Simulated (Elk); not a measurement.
# Band table of CuAu, speed of light × 0.75

```
Cu Au
1.0
     2.81075    0.00000    0.00000
     0.00000    2.81075    0.00000
     0.00000    0.00000    3.68500
Cu Au
1 1
Direct
  0.50000 0.50000 0.50000
  0.00000 0.00000 0.00000
```

The cell is entry 1510113 of the Crystallography Open Database, unrelaxed.

Computed with Elk 11.2.3 (with local patches); functional PBE, scalar-relativistic. Settings: a Γ-centred 11×11×9 k mesh, Fermi–Dirac smearing of 0.054 eV, R·Kmax = 7.5, lmax = 8, sphere radii Cu 2.16, Au 2.52 bohr, no spin polarisation. Methods: all-electron APW+lo with Dirac cores.

This run: speed of light scaled by 0.75.

The speed of light is scaled for the sake of the experiment; factors under 1 make relativity stronger than in nature.

Spin–orbit coupling is left out of the bands (the Dirac cores keep it), which matters for the heavy atoms. Elk's basis wasn't converged run by run.

Path points, in fractions of the reciprocal vectors: Γ (0.000, 0.000, 0.000), X (0.000, 0.500, 0.000), M (0.500, 0.500, 0.000), Z (0.000, 0.000, 0.500), R (0.000, 0.500, 0.500), A (0.500, 0.500, 0.500). Levels in eV from the Fermi level; bands 14 to 27, counted from the lowest band of the run. The gap is zero.

```
# k(1/Å) point b14 b15 b16 b17 b18 b19 b20 b21 b22 b23 b24 b25 b26 b27
0.000 Γ -11.29 -5.64 -5.62 -3.16 -3.16 -2.40 -2.07 -1.57 -0.99 -0.77 -0.77 2.09 6.27 10.05
0.224 - -11.05 -5.55 -5.45 -3.27 -3.10 -2.35 -2.13 -1.58 -1.22 -1.14 -0.81 2.83 5.83 9.15
0.447 - -10.37 -5.34 -4.98 -3.59 -2.93 -2.33 -2.30 -1.90 -1.56 -1.48 -0.97 4.33 4.36 8.25
0.671 - -9.36 -5.04 -4.41 -4.03 -2.66 -2.60 -2.35 -2.35 -1.78 -1.38 -1.22 2.36 6.19 8.06
0.894 - -8.30 -4.72 -4.38 -4.16 -2.84 -2.59 -2.51 -2.33 -1.97 -1.54 -0.99 0.75 8.11 8.43
1.118 X -7.76 -4.51 -4.42 -4.37 -2.95 -2.66 -2.58 -2.07 -2.03 -1.79 -0.58 -0.03 9.38 9.43
1.397 - -7.34 -4.77 -4.59 -4.28 -3.32 -3.01 -2.00 -1.88 -1.62 -1.55 -0.47 0.00 8.93 9.73
1.677 - -6.37 -5.49 -4.75 -4.15 -3.76 -2.44 -1.50 -1.47 -1.24 -1.06 -0.12 0.08 7.13 10.12
1.956 - -6.07 -5.74 -4.90 -4.74 -2.10 -1.63 -1.25 -1.09 -0.86 -0.79 0.21 0.38 4.29 8.19
2.235 M -6.28 -5.61 -4.95 -4.95 -1.25 -1.19 -0.91 -0.70 -0.70 -0.36 0.66 0.66 1.79 7.17
2.499 - -6.17 -5.67 -4.84 -4.82 -1.75 -1.38 -1.28 -1.09 -1.05 -0.91 -0.70 1.93 3.38 8.26
2.762 - -6.91 -5.21 -4.54 -4.42 -3.00 -2.95 -1.67 -1.49 -1.41 -1.24 -0.72 3.72 4.05 9.24
3.026 - -8.51 -4.67 -4.11 -4.11 -3.80 -3.27 -1.94 -1.90 -1.85 -1.39 -0.73 4.36 5.64 7.11
3.289 - -9.99 -5.01 -4.94 -3.65 -3.16 -2.64 -2.15 -2.14 -1.68 -1.52 -0.75 4.94 4.95 7.57
3.553 - -10.96 -5.46 -5.45 -3.30 -3.10 -2.33 -2.17 -1.57 -1.41 -1.20 -0.75 3.06 5.79 9.27
3.816 Γ -11.29 -5.64 -5.62 -3.16 -3.16 -2.40 -2.07 -1.57 -0.99 -0.77 -0.77 2.09 6.27 10.05
4.029 - -11.12 -5.60 -5.58 -3.11 -3.11 -2.46 -2.03 -1.62 -1.03 -0.90 -0.90 0.75 7.97 10.43
4.242 - -10.64 -5.56 -5.47 -2.96 -2.96 -2.61 -1.92 -1.80 -1.26 -1.26 -1.18 -1.16 10.99 11.49
4.455 - -10.01 -5.68 -5.34 -2.78 -2.72 -2.72 -2.63 -1.87 -1.75 -1.68 -1.68 -1.34 13.03 13.03
4.669 Z -9.68 -5.86 -5.29 -3.05 -2.84 -2.55 -2.55 -1.97 -1.92 -1.92 -1.58 -1.51 14.46 14.46
4.948 - -9.31 -5.81 -5.10 -3.12 -3.11 -2.69 -2.44 -2.31 -1.75 -1.60 -1.43 -1.30 10.81 11.88
5.227 - -8.41 -5.87 -4.45 -3.19 -2.96 -2.95 -2.90 -2.35 -1.37 -1.15 -1.10 -1.07 6.85 8.57
5.507 - -7.58 -6.10 -3.36 -3.35 -3.14 -2.85 -2.34 -2.04 -1.00 -0.99 -0.91 -0.79 3.21 5.96
5.786 R -7.29 -6.21 -3.53 -3.28 -3.20 -2.26 -1.24 -1.03 -0.97 -0.95 -0.90 -0.81 0.71 4.86
6.010 - -6.97 -6.10 -3.80 -3.34 -3.18 -2.20 -1.91 -1.89 -1.26 -0.93 0.27 0.38 0.69 4.84
6.233 - -6.05 -5.77 -4.42 -3.75 -2.90 -2.57 -2.37 -2.03 -1.29 -1.00 0.65 1.74 1.83 4.82
6.457 - -5.33 -5.06 -4.74 -4.25 -2.93 -2.64 -2.46 -1.82 -1.30 -1.04 0.66 3.29 3.47 4.88
6.681 - -5.49 -4.93 -4.63 -3.50 -3.12 -2.79 -2.24 -1.73 -1.28 -0.70 0.92 4.70 5.12 5.27
6.904 A -5.64 -4.76 -4.76 -3.18 -2.84 -2.84 -2.48 -1.71 -1.23 -0.35 1.47 5.36 5.38 5.38
7.167 - -5.44 -4.89 -4.68 -3.57 -3.10 -2.94 -2.17 -1.72 -1.30 -0.78 0.48 4.31 6.10 6.17
7.431 - -5.31 -5.17 -4.52 -4.43 -3.33 -2.92 -2.32 -1.79 -1.46 -1.44 -0.38 2.31 6.86 7.18
7.694 - -6.87 -5.44 -4.06 -4.01 -3.91 -2.81 -2.66 -1.91 -1.78 -1.71 -0.61 0.73 7.71 8.82
7.958 - -8.36 -5.65 -4.68 -3.61 -3.32 -2.83 -2.61 -1.98 -1.89 -1.88 -0.88 -0.44 9.21 10.92
8.221 - -9.34 -5.79 -5.13 -3.16 -3.11 -2.74 -2.30 -2.18 -1.92 -1.82 -1.30 -1.26 11.60 12.98
8.485 Z -9.68 -5.86 -5.29 -3.05 -2.84 -2.55 -2.55 -1.97 -1.92 -1.92 -1.58 -1.51 14.46 14.46
```

The Elk run behind this (2 atoms in its input) took 55 s of wall time on one thread of Arm Neoverse V1. The command was `OMP_NUM_THREADS=1 elk`. The host was shared, so the time is rough.
